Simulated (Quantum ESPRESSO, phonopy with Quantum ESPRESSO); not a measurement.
# BAs (F-43m): phonons against volume, part 6 of 8

Wanted: mode Grüneisen parameters of BAs and a free-energy fit over volumes.

Measurements to reproduce:
- volume expansion coefficient 11.55 1e-6/K near room temperature (given in “Basic Physical Properties of Cubic Boron Arsenide (three times its linear coefficient)”, 2019, arxiv:1911.11281)
- volume expansion coefficient 10.8 1e-6/K near room temperature (given in “Thermal expansion coefficients of high thermal conducting BAs and BP materials (three times its linear coefficient)”, 2019, arxiv:1906.04101)

Quantum ESPRESSO 7.5; DFT LDA, scalar-relativistic, plane waves, GBRV ultrasoft pseudopotentials.

So far. Step 5 (Born charges and dielectric tensor): The Born charges sum to zero within 0.086 e; the rest is removed before use. Acoustic frequencies in this log differ from zero by the error of the sum rule, which ph.x does not impose. Step 6 (Forces on a displaced cell): At this level the gap is 1.14 eV on the k-mesh of the self-consistent run, which can miss the band edges.

## (8) Lattice dynamics at this volume, V/V0 1

This step: DFT LDA, scalar-relativistic, plane waves, GBRV ultrasoft pseudopotentials (phonopy with Quantum ESPRESSO 4.10.0 / 7.5).

The job ended after 15 min (8 threads of Arm Neoverse V1, shared host).

Numbers from this step:

```
point group                              : -43m
highest frequency                        : 736.7 cm⁻¹
Debye temperature from the second moment : 936 K
lowest frequency on the path             : 0 cm⁻¹
zero-point energy                        : 0.1648 eV/cell
Γ frequencies                            : 0, 0, 0, 701.8, 701.8, 701.8 cm⁻¹ (negative: imaginary)
```

Phonopy, LO-TO term from ph.x's tensors. Phonon branches along the path, in cm⁻¹:

| point | branch 1 | branch 2 | branch 3 | branch 4 | branch 5 | branch 6 |
| --- | --- | --- | --- | --- | --- | --- |
| Γ | 0 | 0 | 0 | 702 | 702 | 706 |
| halfway | 150 | 150 | 232 | 670 | 670 | 725 |
| X | 189 | 189 | 319 | 628 | 628 | 737 |
| halfway | 188 | 208 | 312 | 629 | 632 | 732 |
| U | 186 | 244 | 290 | 632 | 641 | 723 |
| jump to K | 186 | 244 | 290 | 632 | 641 | 723 |
| halfway | 132 | 171 | 237 | 676 | 682 | 711 |
| Γ | 0 | 0 | 0 | 702 | 702 | 706 |
| halfway | 110 | 110 | 224 | 688 | 688 | 710 |
| L | 138 | 138 | 310 | 674 | 674 | 710 |
| halfway | 174 | 215 | 292 | 648 | 660 | 714 |
| W | 214 | 250 | 274 | 628 | 646 | 718 |
| halfway | 202 | 212 | 304 | 628 | 636 | 728 |
| X | 189 | 189 | 319 | 628 | 628 | 737 |

The phonon branches as a text plot (rows in cm⁻¹):

```
    721 | ****************************  *************************
    691 |*****                  ****************
    660 |     ****         *****                ***********
    629 |         **********                           **********
    599 |
    568 |
    537 |
    506 |
    476 |
    445 |
    414 |
    384 |
    353 |
    322 |          ******                        ***          ***
    292 |         *      **                    **   *****  ***
    261 |       **         *****             **         ***
    230 |     **        *** **  *           *          *   **
    200 |    *     ********   ** **                  ************
    169 |       ***        ******          *        ***
    138 |  ** **                *****    **  ********
    107 |    *                   **         *
     77 | ***                      ***  ****
     46 | *                          *  *
     15 |*                            **
         Γ           X  U|K            Γ         L        W     X
```

Harmonic. Thermo, by row:

| T (K) | F_vib (meV/atom) | S (J/mol-atom/K) | C_V (J/mol-atom/K) |
| --- | --- | --- | --- |
| 0 | 82.37 | 0 | 0 |
| 50 | 82.31 | 0.561 | 1.79 |
| 100 | 81.37 | 3.292 | 6.449 |
| 150 | 78.82 | 6.57 | 9.8 |
| 200 | 74.57 | 9.783 | 12.61 |
| 250 | 68.7 | 12.87 | 15.02 |
| 300 | 61.27 | 15.78 | 16.95 |
| 350 | 52.38 | 18.51 | 18.47 |
| 400 | 42.11 | 21.06 | 19.63 |
| 450 | 30.58 | 23.43 | 20.54 |
| 500 | 17.86 | 25.63 | 21.24 |
| 550 | 4.05 | 27.68 | 21.8 |
| 600 | -10.8 | 29.59 | 22.24 |
| 650 | -26.6 | 31.39 | 22.6 |
| 700 | -43.31 | 33.08 | 22.9 |
| 750 | -60.87 | 34.66 | 23.14 |
| 800 | -79.23 | 36.16 | 23.34 |
| 850 | -98.34 | 37.59 | 23.52 |
| 900 | -118.2 | 38.93 | 23.66 |
| 950 | -138.7 | 40.22 | 23.79 |
| 1000 | -159.8 | 41.44 | 23.89 |

The modes has structure finer than the step of the table below, so its rows give means over 25 cm⁻¹, whole bins alone (the curve runs from -10 to 769 cm⁻¹). Peaks (cm⁻¹: height): As 185.9: 0.0236, 283.8: 0.0227, 670.7: 0.00309; B 660.9: 0.0345, 714.8: 0.0467.

Phonopy on the run's constants, 21x21x21 mesh, Gaussian sigma 5.6 cm⁻¹. Modes against wavenumber; means over each step; values in 1/cm⁻¹/cell:

| wavenumber (cm⁻¹) | As | B |
| --- | --- | --- |
| 25 | 1.2e-4 | 1.7e-5 |
| 50 | 5.2e-4 | 7.2e-5 |
| 75 | 0.00127 | 1.7e-4 |
| 100 | 0.00275 | 3.5e-4 |
| 125 | 0.00670 | 7.8e-4 |
| 150 | 0.0143 | 0.00151 |
| 175 | 0.0203 | 0.00182 |
| 200 | 0.0171 | 0.00127 |
| 225 | 0.0107 | 6.5e-4 |
| 250 | 0.00871 | 4.5e-4 |
| 275 | 0.0160 | 3.3e-4 |
| 300 | 0.0130 | 1.5e-4 |
| 325 | 8.9e-4 | 4.8e-6 |
| 350 | 4.0e-8 | 0 |
| 375 | 0 | 0 |
| 400 | 0 | 0 |
| 425 | 0 | 0 |
| 450 | 0 | 0 |
| 475 | 0 | 0 |
| 500 | 0 | 0 |
| 525 | 0 | 0 |
| 550 | 0 | 0 |
| 575 | 0 | 0 |
| 600 | 4.0e-7 | 1.3e-5 |
| 625 | 6.4e-4 | 0.0107 |
| 650 | 0.00204 | 0.0322 |
| 675 | 0.00259 | 0.0262 |
| 700 | 0.00124 | 0.0167 |
| 725 | 0.00106 | 0.0258 |
| 750 | 1.3e-5 | 8.0e-4 |

No LO-TO term. The modes at Γ (shares of kinetic energy by element, %):

| mode | frequency (cm⁻¹) | symmetry | B % | As % |
| --- | --- | --- | --- | --- |
| 1 | 0.0 | T2 | 13 | 87 |
| 2 | 0.0 | T2 | 13 | 87 |
| 3 | 0.0 | T2 | 13 | 87 |
| 4 | 701.8 | T2 | 87 | 13 |
| 5 | 701.8 | T2 | 87 | 13 |
| 6 | 701.8 | T2 | 87 | 13 |

Displacements in mode 6 (701.8 cm⁻¹), the largest set to 1:
```
B1   0.00  1.00 -0.23
As2  0.00 -0.14  0.03
```

No mode is imaginary beyond numerical noise along the path.

The time given is that of the 2 pw.x runs on displaced cells behind this step.

The supercell is 8.2 Å across at its narrowest and was not tested against a larger one: only its own wavevectors are exact, and acoustic branches between them, with the entropy at low temperature, can be off.

## (9) Ground state at this cell, V/V0 1.015

A tight ground state at this cell gives the energy of this member; its pressure is the stress at this cutoff, which can carry an offset from the finite basis.

This step: DFT LDA, scalar-relativistic, plane waves, GBRV ultrasoft pseudopotentials (Quantum ESPRESSO 7.5).

System of this step: BAs. Symmetry: F-43m, No. 216, cubic system. The conventional cell has a = 4.772 Å, b = 4.772 Å, c = 4.772 Å, α = 90.00°, β = 90.00°, γ = 90.00°. Nearest to B lie 4 As at 2.07 Å. Nearest to As lie 4 B at 2.07 Å. Farther neighbours are not listed.

The input, scf.in:

```
&CONTROL
  calculation = 'scf'
  prefix      = 'x'
  outdir      = './tmp'
  pseudo_dir  = './pseudo'
  tprnfor     = .true.
  tstress     = .true.
/
&SYSTEM
  ibrav       = 0
  nat         = 2
  ntyp        = 2
  ecutwfc     = 40.0
  ecutrho     = 240.0
  occupations = 'fixed'
  nbnd        = 6
/
&ELECTRONS
  conv_thr         = 1.0d-12
  mixing_beta      = 0.7
  electron_maxstep = 100
/
ATOMIC_SPECIES
 B      10.8100  B.upf
 As     74.9216  As.upf
CELL_PARAMETERS angstrom
     0.000000000    2.386096308    2.386096308
     2.386096308    0.000000000    2.386096308
     2.386096308    2.386096308    0.000000000
ATOMIC_POSITIONS crystal
 B      0.000000000   0.000000000   0.000000000
 As     0.250000000   0.250000000   0.250000000
K_POINTS automatic
 8 8 8 0 0 0
```

On the command line:

```bash
$ OMP_NUM_THREADS=1 mpirun -n 8 pw.x -nk 8 -in scf.in > scf.out
```

The log of the run:

```text
[banner, memory and clock lines left out]
Program PWSCF v.7.5

     Message from routine setup:
     using ibrav=0 with symmetry is DISCOURAGED, use correct ibrav instead

     G-vector sticks info

     bravais-lattice index     =            0
     lattice parameter (alat)  =       6.3768  a.u.
     unit-cell volume          =     183.3540 (a.u.)^3
     number of atoms/cell      =            2
     number of atomic types    =            2
     number of electrons       =         8.00
[...]
atom    2 type  2   force =    -0.00000000   -0.00000000    0.00000000

     Total force =     0.000000     Total SCF correction =     0.000000

     Computing stress (Cartesian axis) and pressure

          total   stress  (Ry/bohr**3)                   (kbar)     P=      -21.76
[...]
0.00000000  -0.00014791  -0.00000000            0.00      -21.76       -0.00
  -0.00000000  -0.00000000  -0.00014791           -0.00       -0.00      -21.76

     XML data file, charge density, pseudopotentials, collected wavefunctions
[key lines of the parts left out:]
!    total energy              =     -46.19192980 Ry
convergence has been achieved in  14 iterations
```

The job ended after 1.6 s (8 MPI ranks).

At this level the gap is 1.13 eV on the k-mesh of the self-consistent run, which can miss the band edges.

## (10) Born charges and dielectric tensor

In a polar crystal the Born charges and ε∞ give the long-range dipole term that a finite supercell misses. They are those of this k-mesh and were not tested on a denser one; where the gap is small they converge slowly, and the LO modes with them.

The input, ph.in:

```
phonons
&INPUTPH
  prefix = 'x'
  outdir = './tmp'
  fildyn = 'x.dyn'
  tr2_ph = 1.0d-18
  epsil  = .true.
/
0.000000000 0.000000000 0.000000000
```

scf.in is that of step 9.

On the command line:

```bash
$ OMP_NUM_THREADS=1 mpirun -n 8 ph.x -nk 8 -in ph.in > ph.out
```

The log of the run:

```text
[banner, memory and clock lines left out]
Program PHONON v.7.5

     ./tmp/x.save/

     IMPORTANT: XC functional enforced from input :
     Exchange-correlation= PZ
                           (   1   1   0   0   0   0   0)
     Any further DFT definition will be discarded
     Please, verify this is what you really want

     G-vector sticks info

     Reading collected, re-writing distributed wavefunctions in ./tmp/

     Number and degeneracy of irreps per q-point
       N         xq(1)         xq(2)         xq(3)   N irreps
[...]
freq (    1) =      -0.258587 [THz] =      -8.625526 [cm-1]
     freq (    2) =      -0.258587 [THz] =      -8.625526 [cm-1]
     freq (    3) =      -0.258587 [THz] =      -8.625526 [cm-1]
     freq (    4) =      20.723429 [THz] =     691.259176 [cm-1]
     freq (    5) =      20.723429 [THz] =     691.259176 [cm-1]
     freq (    6) =      20.723429 [THz] =     691.259176 [cm-1]
 **************************************************************************

     Mode symmetry, T_d (-43m)  point group:

     freq (   1-   3) =         -8.6  [cm-1]   --> T_2  G_15 P_4   I+R
     freq (   4-   6) =        691.3  [cm-1]   --> T_2  G_15 P_4   I+R
```

Wall time 11 s (8 MPI ranks); 84 s of CPU time.

ε∞:

```
10.16  0.00  0.00
 0.00 10.16  0.00
 0.00  0.00 10.16
```

The Born charges sum to zero within 0.087 e; the rest is removed before use. Acoustic frequencies in this log differ from zero by the error of the sum rule, which ph.x does not impose.

## (11) Forces on a displaced cell

One atom (for the harmonic constants) or a pair of atoms (for the cubic ones) is moved by a few hundredths of an ångström; the forces on all atoms give a column of force constants. The threshold is tight because the forces are small.

System of this step: BAs. The cell holds 54 atoms: 27 B and 27 As. Its edges and angles: a = 10.123 Å, b = 10.123 Å, c = 10.123 Å, α = 60.0°, β = 60.0°, γ = 60.0°. It derives from BAs, repeated 3×3×3.

The input, disp-00001.in:

```
&CONTROL
  calculation = 'scf'
  prefix      = 'x'
  outdir      = './tmp'
  pseudo_dir  = './pseudo'
  tprnfor     = .true.
  disk_io     = 'none'
/
&SYSTEM
  ibrav       = 0
  nat         = 54
  ntyp        = 2
  ecutwfc     = 40.0
  ecutrho     = 240.0
  occupations = 'fixed'
  nbnd        = 110
/
&ELECTRONS
  conv_thr         = 1.0d-11
  mixing_beta      = 0.7
  electron_maxstep = 100
/
ATOMIC_SPECIES
 B      10.8100  B.upf
 As     74.9216  As.upf
CELL_PARAMETERS angstrom
     0.000000000    7.158288925    7.158288925
     7.158288925    0.000000000    7.158288925
     7.158288925    7.158288925    0.000000000
ATOMIC_POSITIONS crystal
 B      0.001975631   0.000000000   0.000000000
 B      0.333333333   0.000000000   0.000000000
 B      0.666666667   0.000000000   0.000000000
 B      0.000000000   0.333333333   0.000000000
 B      0.333333333   0.333333333   0.000000000
 B      0.666666667   0.333333333   0.000000000
 B      0.000000000   0.666666667   0.000000000
 B      0.333333333   0.666666667   0.000000000
 B      0.666666667   0.666666667   0.000000000
 B      0.000000000   0.000000000   0.333333333
 B      0.333333333   0.000000000   0.333333333
 B      0.666666667   0.000000000   0.333333333
 B      0.000000000   0.333333333   0.333333333
 B      0.333333333   0.333333333   0.333333333
 B      0.666666667   0.333333333   0.333333333
 B      0.000000000   0.666666667   0.333333333
 B      0.333333333   0.666666667   0.333333333
 B      0.666666667   0.666666667   0.333333333
 B      0.000000000   0.000000000   0.666666667
 B      0.333333333   0.000000000   0.666666667
 B      0.666666667   0.000000000   0.666666667
 B      0.000000000   0.333333333   0.666666667
 B      0.333333333   0.333333333   0.666666667
 B      0.666666667   0.333333333   0.666666667
 B      0.000000000   0.666666667   0.666666667
 B      0.333333333   0.666666667   0.666666667
 B      0.666666667   0.666666667   0.666666667
 As     0.083333333   0.083333333   0.083333333
 As     0.416666667   0.083333333   0.083333333
 As     0.750000000   0.083333333   0.083333333
 As     0.083333333   0.416666667   0.083333333
 As     0.416666667   0.416666667   0.083333333
 As     0.750000000   0.416666667   0.083333333
 As     0.083333333   0.750000000   0.083333333
 As     0.416666667   0.750000000   0.083333333
 As     0.750000000   0.750000000   0.083333333
 As     0.083333333   0.083333333   0.416666667
 As     0.416666667   0.083333333   0.416666667
 As     0.750000000   0.083333333   0.416666667
 As     0.083333333   0.416666667   0.416666667
 As     0.416666667   0.416666667   0.416666667
 As     0.750000000   0.416666667   0.416666667
 As     0.083333333   0.750000000   0.416666667
 As     0.416666667   0.750000000   0.416666667
 As     0.750000000   0.750000000   0.416666667
 As     0.083333333   0.083333333   0.750000000
 As     0.416666667   0.083333333   0.750000000
 As     0.750000000   0.083333333   0.750000000
 As     0.083333333   0.416666667   0.750000000
 As     0.416666667   0.416666667   0.750000000
 As     0.750000000   0.416666667   0.750000000
 As     0.083333333   0.750000000   0.750000000
 As     0.416666667   0.750000000   0.750000000
 As     0.750000000   0.750000000   0.750000000
K_POINTS automatic
 3 3 3 0 0 0
```

On the command line:

```bash
$ OMP_NUM_THREADS=1 mpirun -n 4 pw.x -nk 4 -in disp-00001.in > disp-00001.out
```

The log of the run:

```text
[banner, memory and clock lines left out]
Program PWSCF v.7.5

     Message from routine setup:
     using ibrav=0 with symmetry is DISCOURAGED, use correct ibrav instead

     G-vector sticks info

     bravais-lattice index     =            0
     lattice parameter (alat)  =      19.1304  a.u.
     unit-cell volume          =    4950.5593 (a.u.)^3
     number of atoms/cell      =           54
     number of atomic types    =            2
     number of electrons       =       216.00
[...]
atom    1 type  1   force =    -0.00034511   -0.00916207   -0.00916207
     atom    2 type  1   force =     0.00021767    0.00029872    0.00029872
     atom    3 type  1   force =    -0.00021366    0.00028419    0.00028419
[...]
atom   53 type  2   force =     0.00007929   -0.00001185   -0.00001185
     atom   54 type  2   force =     0.00000005   -0.00002376   -0.00002376

     Total force =     0.015282     Total SCF correction =     0.000000
     Message from routine punch:
     Nothing written, as per user request (disk_io='none')
[key lines of the parts left out:]
!    total energy              =   -1247.18506961 Ry
convergence has been achieved in  19 iterations
```

The job ended after 16 min (4 MPI ranks).

## (12) Lattice dynamics at this volume, V/V0 1.015

This step: DFT LDA, scalar-relativistic, plane waves, GBRV ultrasoft pseudopotentials (phonopy with Quantum ESPRESSO 4.10.0 / 7.5).

Wall time 16 min (8 threads); 2.1 h of CPU time.

Phonopy, LO-TO term from ph.x's tensors. Phonon branches along the path, in cm⁻¹:

| point | branch 1 | branch 2 | branch 3 | branch 4 | branch 5 | branch 6 |
| --- | --- | --- | --- | --- | --- | --- |
| Γ | 0 | 0 | 0 | 691 | 691 | 694 |
| halfway | 149 | 149 | 229 | 658 | 658 | 714 |
| X | 189 | 189 | 314 | 614 | 614 | 724 |
| halfway | 188 | 207 | 307 | 615 | 618 | 720 |
| U | 186 | 242 | 286 | 619 | 628 | 710 |
| jump to K | 186 | 242 | 286 | 619 | 628 | 710 |
| halfway | 132 | 169 | 233 | 664 | 670 | 698 |
| Γ | 0 | 0 | 0 | 691 | 691 | 694 |
| halfway | 110 | 110 | 221 | 676 | 676 | 698 |
| L | 138 | 138 | 305 | 662 | 662 | 697 |
| halfway | 173 | 213 | 288 | 636 | 648 | 700 |
| W | 212 | 248 | 269 | 614 | 634 | 704 |
| halfway | 201 | 211 | 300 | 614 | 623 | 715 |
| X | 189 | 189 | 314 | 614 | 614 | 724 |

The phonon branches as a text plot (rows in cm⁻¹):

```
    709 |********************************************************
    679 |*****                  ****************
    649 |     ****         *****                **********
    619 |         **********                           **********
    589 |
    558 |
    528 |
    498 |
    468 |
    438 |
    408 |
    377 |
    347 |
    317 |          ******                        ***          ***
    287 |         *      **                    **   *****  ***
    257 |       **        ******             **         ****
    226 |     **        **  **  *           *         **  * *
    196 |    *     ********   ** **                  * *** ******
    166 |       ***        ******          *        ***
    136 |  ** **                *****    **  ********
    106 |    *                   ****       *
     75 | ***                      ***  ****
     45 | *                          *  *
     15 |*                            **
         Γ           X  U|K            Γ         L        W     X
```

No mode is imaginary beyond numerical noise along the path. The highest zone-centre mode (no LO–TO term) moved by -1.5 % for a volume change of +1.5 %.

The time given is that of the 2 pw.x runs on displaced cells behind this step.

## (13) Self-consistent run, V/V0 0.985

A tight ground state at this cell gives the energy of this member; its pressure is the stress at this cutoff, which can carry an offset from the finite basis.

This step: DFT LDA, scalar-relativistic, plane waves, GBRV ultrasoft pseudopotentials (Quantum ESPRESSO 7.5).

System of this step: BAs. Symmetry: F-43m, No. 216, cubic system. The conventional cell has a = 4.725 Å, b = 4.725 Å, c = 4.725 Å, α = 90.00°, β = 90.00°, γ = 90.00°. Nearest to B lie 4 As at 2.05 Å. As has 4 B at 2.05 Å nearest. Farther neighbours are not listed.

scf.in: that of step 10 with these lines changed.

```diff
@@ -26,5 +26,5 @@
 CELL_PARAMETERS angstrom
-     0.000000000    2.386096308    2.386096308
-     2.386096308    0.000000000    2.386096308
-     2.386096308    2.386096308    0.000000000
+     0.000000000    2.362352481    2.362352481
+     2.362352481    0.000000000    2.362352481
+     2.362352481    2.362352481    0.000000000
 ATOMIC_POSITIONS crystal
```

On the command line:

```bash
$ OMP_NUM_THREADS=1 mpirun -n 8 pw.x -nk 8 -in scf.in > scf.out
```

The log of the run:

```text
[banner, memory and clock lines left out]
Program PWSCF v.7.5

     Message from routine setup:
     using ibrav=0 with symmetry is DISCOURAGED, use correct ibrav instead

     G-vector sticks info

     bravais-lattice index     =            0
     lattice parameter (alat)  =       6.3133  a.u.
     unit-cell volume          =     177.9347 (a.u.)^3
     number of atoms/cell      =            2
     number of atomic types    =            2
     number of electrons       =         8.00
[...]
atom    2 type  2   force =     0.00000000    0.00000000   -0.00000000

     Total force =     0.000000     Total SCF correction =     0.000000

     Computing stress (Cartesian axis) and pressure

          total   stress  (Ry/bohr**3)                   (kbar)     P=       22.45
[...]
0.00000000   0.00015260  -0.00000000            0.00       22.45       -0.00
   0.00000000  -0.00000000   0.00015260            0.00       -0.00       22.45

     XML data file, charge density, pseudopotentials, collected wavefunctions
[key lines of the parts left out:]
!    total energy              =     -46.19190865 Ry
convergence has been achieved in  16 iterations
```

Wall time 1.8 s (8 MPI ranks); 12 s of CPU time.

The run ends at a pressure of 2.25 GPa.

(Part 6 of 8 ends here.)

[Logs are printed without paths, hosts, clocks, repeated set-up lines and the standing remarks that a program may print on its own settings, such as how far it seeks lower states.]

[Hosts, paths, dates, database ids (printed as entryN), source tags and the programs' standing remarks are cut or masked in the printed files.]

[A step with changed settings may run another functional than the one named; its input shows which.]

[Of the runs on displaced cells, only some may be shown.]
